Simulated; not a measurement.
# LiMg (Pm-3m): convergence with wavefunction cutoff

Aim: find how far wavefunction cutoff must go before the results for LiMg settle, at r2SCAN. This setting moves, with any that are tied to it; all else stays.

Everything below comes from runs of the program. Logs are shortened: lines on timing, memory, paths and dates and some standing lists are left out, and cuts for length are marked.

### 1 The crystal as given

The structure is cubic, space group Pm-3m (No. 221). Conventional cell: a = 3.415 Å, b = 3.415 Å, c = 3.415 Å, α = 90.00°, β = 90.00°, γ = 90.00°. Around Mg (site symmetry m-3m) lie 8 Li at 2.96 Å. Li (site symmetry m-3m) has 8 Mg at 2.96 Å as nearest neighbours.

The cell comes from a database or a generator and needn't be the stable form of this composition.

### 2 With wavefunction cutoff 200 eV

input.yaml

```yaml
crystal:
  lattice:
    - [3.415326, 0.0, 0.0]
    - [0.0, 3.415326, 0.0]
    - [0.0, 0.0, 3.415326]
  atoms:
    - { symbol: Mg, position: [0.5, 0.5, 0.5] }
    - { symbol: Li, position: [0.0, 0.0, 0.0] }
hamiltonian:
  xc: r2scan
  pseudopotentials: { kind: paw }
kpoints:
  mp_grid: { grid: [7, 7, 7] }
scf:
  occupations: { method: gaussian, width: 0.05 }
output:
  forces: true
  stress: true
  eigenvalues: true
basis:
  ecutwfc: "200 eV"
```

Potentials or basis: built-in PAW.

Started as:

```console
$ dft run input.yaml --threads 2 --pin off --max-ram 5632MiB --backend cpu --events-out ev --progress --plain --runs-dir out
```

What it wrote:

```text
Warning: basis.ecutwfc = 200 eV is below the records' recommended 500 eV, and the density's cutoff is lower with it unless basis.ecutrho_ratio is high enough to keep the records' density cutoff: compare with a run at a higher cutoff
Warning: RAYON_NUM_THREADS=2 ignored (pool sized by the plan → 2); use --threads N
Engine: dft, x86_64-unknown-linux-gnu
Pseudopotentials: kind: paw
Pseudopotential: Mg, paw, valence charge 10, recommended cutoff 500 eV (meta_gga), Mg.paw
Pseudopotential: Li, paw, valence charge 3, recommended cutoff 500 eV (meta_gga), Li.paw
Functional definition: r2SCAN
  parameter k0 = 0.174
  parameter k1 = 0.065
  parameter a1 = 4.9479
  exchange = r2scan_x(k0 = k0, k1 = k1, a1 = a1)
  correlation = r2scan_c
Crystal: 2 atoms, lattice volume = 39.838 Å³
Basis set: ecut = 200 eV, 251 PW (Γ), exchange–correlation on 64×64×64 points (64 copies of the dense FFT grid, shifted against one another)
Bands: 11, of which v1, the nominal top of the filled ones, is band 7 counted from 1 (6 counted from 0)
Symmetry: 48 space group operations
Space group: Pm-3m (ITA 221), of the structure as read, at distance tolerance 3.4e-5 Å
k-points: 20 of 343
Non-local potential: Mg, projectors of the file, l = 0: 3, l = 1: 2, l = 2: 1
Non-local potential: Li, projectors of the file, l = 0: 3, l = 1: 2, l = 2: 1
PAW form: soft (Blöchl's): semilocal exchange-correlation on the pseudo side does not see the compensation charge
PAW frozen core: Mg, regenerated for the run's functional (the file was generated under x = pbe(κ = 0.804, μ = 0.2195149727645171), c = pbe(β = 0.06672455060314922))
PAW one-centre angular grid: Mg, 302 points (default); XC on 224 Gauss nodes
PAW one-centre angular grid: Li, 302 points (default); XC on 327 of its mesh's 2665 points in the sphere
Initial density: superposition of atomic densities (neutral atoms: chi_scale 0, normalization atom), corrected by the library's trained network
Initial wavefunctions: pseudopotential atomic-orbital guess
Functional: x = r2scan, c = r2scan; τ floored in thin density (d = 2e-4 eV/Å³)
SCF iter   1: F=—  HF=-2129.521018 eV  |F-HF|=—  |Δ(HF+E_count)|=         —  Δρ=1.40e-2  dr2=1.63e-2  dr2_τ=1.54e-2  ethr=1.77e-3  ⟨swp⟩=4.1  Hψ=1143  notcnv=0
preconditioner: auto → none  [insulator: Δε(μ)=0.395 eV  Ē_g=8.034 eV  σ=0.050 eV  W_gap=0.73  n_scr=6 (ndim 8)  ℏωp=10.2 eV  f_vac=0.000  D(μ)=1.31/eV (n_scr^D=6)  ε∞_Penn≈2.6]
SCF iter   2: F=—  HF=-2129.516199 eV  |F-HF|=—  |Δ(HF+E_count)|=   4.82e-3  Δρ=5.00e-3  dr2=1.97e-3  dr2_τ=8.50e-4  ethr=1.26e-4  ⟨swp⟩=2.0  Hψ=588  notcnv=0  defer=12
SCF iter   3: F=—  HF=-2129.517652 eV  |F-HF|=—  |Δ(HF+E_count)|=   1.45e-3  Δρ=6.85e-4  dr2=6.03e-5  dr2_τ=4.26e-5  ethr=1.52e-5  ⟨swp⟩=2.0  Hψ=340  notcnv=0  defer=12
SCF iter   4: F=—  HF=-2129.517745 eV  |F-HF|=—  |Δ(HF+E_count)|=   9.35e-5  Δρ=8.66e-5  dr2=1.69e-6  dr2_τ=2.15e-7  ethr=4.64e-7  ⟨swp⟩=2.0  Hψ=236  notcnv=0  defer=12
SCF iter   5: F=—  HF=-2129.517747 eV  |F-HF|=—  |Δ(HF+E_count)|=   1.57e-6  Δρ=2.03e-5  dr2=1.38e-7  dr2_τ=3.49e-9  ethr=1.30e-8  ⟨swp⟩=1.8  Hψ=231  notcnv=0  defer=12
SCF iter   6: F=-2129.517747 eV  HF=-2129.517747 eV  |F-HF|=5.69e-10  |Δ(HF+E_count)|=   1.59e-8  Δρ=1.41e-6  dr2=1.18e-9  dr2_τ=1.60e-11  ethr=7.69e-10  ⟨swp⟩=5.1  Hψ=704  notcnv=0
SCF 1 converged in 6 iterations: F = -2129.517747 eV  dr2 = 1.18e-9
SCF converged after 6 iterations
Free energy (F): -2129.517747 eV
Harris-Foulkes:  -2129.517747 eV  (|F-HF|=5.69e-10)
Internal energy: -2129.516109 eV  (E = F + TS)
E sigma→0 (E₀):  -2129.516928 eV
Entropy (-TS):   -0.001638 eV (-0.819 meV/atom)
Fermi energy:    3.747343 eV
--- Per-component energies (eV) ---
  E_band       = -481.810991
  E_kinetic    = 103.541930
  E_local      = -1835.827949  (includes V_loc(G=0)·N_el)
  E_nonlocal   = 60.388171
  E_hartree    = 654.830839
  E_xc         = -37.150441
  E_vxc        = -53.773321  (∫ρ·V_xc dr)
  E_paw        = -321.882824  (= ΣΔE_a)
  E_vpaw       = -69.284871  (= ΣTr[D̂ρ^β])
  E_aug_tail   = 0.003770  (compensation charges beyond the density's cutoff)
  E_vtau       = 3.480095  (kinetic-family band-sum trace: ∫τ·v_τ [+ j·A + Jᵃ·Aᵃ] dr)
  E_ewald      = -753.393395
  E_core_change = -0.026208  (= ΣΔE_core)
  E_smearing   = -0.001638  (= −TS)
  E_closure    = -0.000000  (closes the sum)
  Σ components = -2129.517747   (vs F -2129.517747, Δ=0.00e0)
--- Forces (eV/Å), atoms counted from 1 ---
  atom   1  Mg     0.00000000     0.00000000    -0.00000000
  atom   2  Li    -0.00000000    -0.00000000    -0.00000000
  max |Σ_I F_I| component: 1.02e-29 eV/Å
--- Stress (GPa, compression-positive) ---
        0.169046      -0.000000       0.000000
        0.000000       0.169046       0.000000
        0.000000       0.000000       0.169046
  P = ⅓ Tr σ = 0.1690 GPa (1.690 kbar)
--- Band table (eV; the first three rows and the last of 20) ---
  k-point 0: bands = ["-76.0506", "-44.1214", "-40.9640", "-40.9640", "-40.9640", "-2.2061", "9.3588", "9.3588", "9.3588", "10.0294", "10.0294"]
  k-point 1: bands = ["-76.0473", "-44.1199", "-40.9691", "-40.9581", "-40.9581", "-1.9569", "6.7115", "9.6128", "9.6128", "10.3013", "12.7407"]
  k-point 2: bands = ["-76.0444", "-44.1144", "-40.9593", "-40.9391", "-40.9391", "-1.2246", "4.1248", "10.3691", "10.3691", "11.1025", "14.9026"]
  k-point 19: bands = ["-76.0570", "-44.1474", "-41.0849", "-41.0849", "-40.9782", "4.3712", "5.6622", "5.6622", "7.5622", "7.5622", "7.6494"]
```

Run time: 0.32 s. Hardware: 2 threads of Intel Xeon 6975P-C (Granite Rapids), shared host; peak memory 0.32 GiB.

What came out:

```
Free energy            : -2129.5177 eV
Pressure               : 0.2 GPa
Band gap on the k mesh : none (metal or under the smearing width)
```

### 3 With wavefunction cutoff 250 eV

input.yaml, as its differences from that of step 2:

```diff
@@ -20,2 +20,2 @@
 basis:
-  ecutwfc: "200 eV"
+  ecutwfc: "250 eV"
```

Potentials or basis: built-in PAW.

Started as:

```console
$ dft run input.yaml --threads 2 --pin off --max-ram 5632MiB --backend cpu --events-out ev --progress --plain --runs-dir out
```

It took 0.37 s on 2 threads of Intel Xeon 6975P-C (Granite Rapids), shared host; peak memory 0.32 GiB.

Results:

* Free energy: -2131.4186 eV
* Pressure: 0.2 GPa
* Band gap on the k mesh: none (metal or under the smearing width)

### 4 With wavefunction cutoff 300 eV

input.yaml, as its differences from that of step 3:

```diff
@@ -20,2 +20,2 @@
 basis:
-  ecutwfc: "250 eV"
+  ecutwfc: "300 eV"
```

Started as:

```console
$ dft run input.yaml --threads 2 --pin off --max-ram 5632MiB --backend cpu --events-out ev --progress --plain --runs-dir out
```

Run time: 0.43 s. Hardware: 2 threads of Intel Xeon 6975P-C (Granite Rapids), shared host; peak memory 0.34 GiB.

What came out:

```yaml
Free_energy: -2131.6453 eV
Pressure: 0.2 GPa
Band_gap_on_the_k_mesh: none (metal or under the smearing width)
```

### 5 With wavefunction cutoff 350 eV

input.yaml, as its differences from that of step 4:

```diff
@@ -20,2 +20,2 @@
 basis:
-  ecutwfc: "300 eV"
+  ecutwfc: "350 eV"
```

Started as:

```console
$ dft run input.yaml --threads 2 --pin off --max-ram 5632MiB --backend cpu --events-out ev --progress --plain --runs-dir out
```

It took 0.47 s on 2 threads of Intel Xeon 6975P-C (Granite Rapids), shared host; peak memory 0.37 GiB.

Results:

```yaml
Free_energy: -2131.6700 eV
Pressure: 0.2 GPa
Band_gap_on_the_k_mesh: none (metal or under the smearing width)
```

### 6 With wavefunction cutoff 400 eV

input.yaml, as its differences from that of step 5:

```diff
@@ -20,2 +20,2 @@
 basis:
-  ecutwfc: "350 eV"
+  ecutwfc: "400 eV"
```

Potentials or basis: built-in PAW.

Started as:

```console
$ dft run input.yaml --threads 2 --pin off --max-ram 5632MiB --backend cpu --events-out ev --progress --plain --runs-dir out
```

It took 0.53 s on 2 threads of Intel Xeon 6975P-C (Granite Rapids), shared host; peak memory 0.38 GiB.

Results (log left out):

- Free energy: -2131.6728 eV
- Pressure: 0.3 GPa
- Band gap on the k mesh: none (metal or under the smearing width)

### 7 With wavefunction cutoff 450 eV

input.yaml, as its differences from that of step 6:

```diff
@@ -20,2 +20,2 @@
 basis:
-  ecutwfc: "400 eV"
+  ecutwfc: "450 eV"
```

Started as:

```console
$ dft run input.yaml --threads 2 --pin off --max-ram 5632MiB --backend cpu --events-out ev --progress --plain --runs-dir out
```

Wall time 0.56 s (2 threads of Intel Xeon 6975P-C (Granite Rapids), shared host); peak memory 0.38 GiB.

Results (log left out):

```yaml
Free_energy: -2131.6736 eV
Pressure: 0.3 GPa
Band_gap_on_the_k_mesh: none (metal or under the smearing width)
```

### 8 With wavefunction cutoff 500 eV

input.yaml, as its differences from that of step 7:

```diff
@@ -20,2 +20,2 @@
 basis:
-  ecutwfc: "450 eV"
+  ecutwfc: "500 eV"
```

Started as:

```console
$ dft run input.yaml --threads 2 --pin off --max-ram 5632MiB --backend cpu --events-out ev --progress --plain --runs-dir out
```

Run time: 0.64 s. Hardware: 2 threads of Intel Xeon 6975P-C (Granite Rapids), shared host; peak memory 0.39 GiB.

Results (log left out):

| Item | Value |
| --- | --- |
| Free energy | -2131.6743 eV |
| Pressure | 0.3 GPa |
| Band gap on the k mesh | none (metal or under the smearing width) |

### 9 With wavefunction cutoff 600 eV

input.yaml, as its differences from that of step 8:

```diff
@@ -20,2 +20,2 @@
 basis:
-  ecutwfc: "500 eV"
+  ecutwfc: "600 eV"
```

Potentials or basis: built-in PAW.

Started as:

```console
$ dft run input.yaml --threads 2 --pin off --max-ram 5632MiB --backend cpu --events-out ev --progress --plain --runs-dir out
```

It took 0.77 s on 2 threads of Intel Xeon 6975P-C (Granite Rapids), shared host; peak memory 0.44 GiB.

The run converged. Its results:

| Item | Value |
| --- | --- |
| Free energy | -2131.6756 eV |
| Pressure | 0.3 GPa |
| Band gap on the k mesh | none (metal or under the smearing width) |

### 10 With wavefunction cutoff 800 eV

input.yaml, as its differences from that of step 9:

```diff
@@ -20,2 +20,2 @@
 basis:
-  ecutwfc: "600 eV"
+  ecutwfc: "800 eV"
```

Started as:

```console
$ dft run input.yaml --threads 2 --pin off --max-ram 5632MiB --backend cpu --events-out ev --progress --plain --runs-dir out
```

Run time: 0.97 s. Hardware: 2 threads of Intel Xeon 6975P-C (Granite Rapids), shared host; peak memory 0.46 GiB.

Results (log left out):

```yaml
Free_energy: -2131.6762 eV
Pressure: 0.3 GPa
Band_gap_on_the_k_mesh: none (metal or under the smearing width)
```

### 11 The series at a glance

```tsv
wavefunction cutoff	energy less the tightest run, at zero smearing (meV/atom)	pressure (GPa)	SCF cycles	CPU time (s)	peak memory (GiB)
200 eV	1079.24	0.17	6	0.5	0.32
250 eV	128.81	0.18	6	0.6	0.32
300 eV	15.48	0.23	6	0.72	0.34
350 eV	3.10	0.24	6	0.8	0.37
400 eV	1.69	0.26	6	0.91	0.38
450 eV	1.33	0.26	6	0.97	0.38
500 eV	0.97	0.26	6	1.1	0.39
600 eV	0.32	0.25	6	1.4	0.44
800 eV	0.00	0.25	6	1.8	0.46
```

Against the tightest run, the energy stays within 1 meV/atom from 500 eV on; the pressure stays within 0.1 GPa from 200 eV on. The tightest run that finished is the yardstick and may itself not be fully converged.

Caveats: the PAW data sets come from PBE, with cores solved anew for the run's functional, which leaves a small shift of forces and pressure.
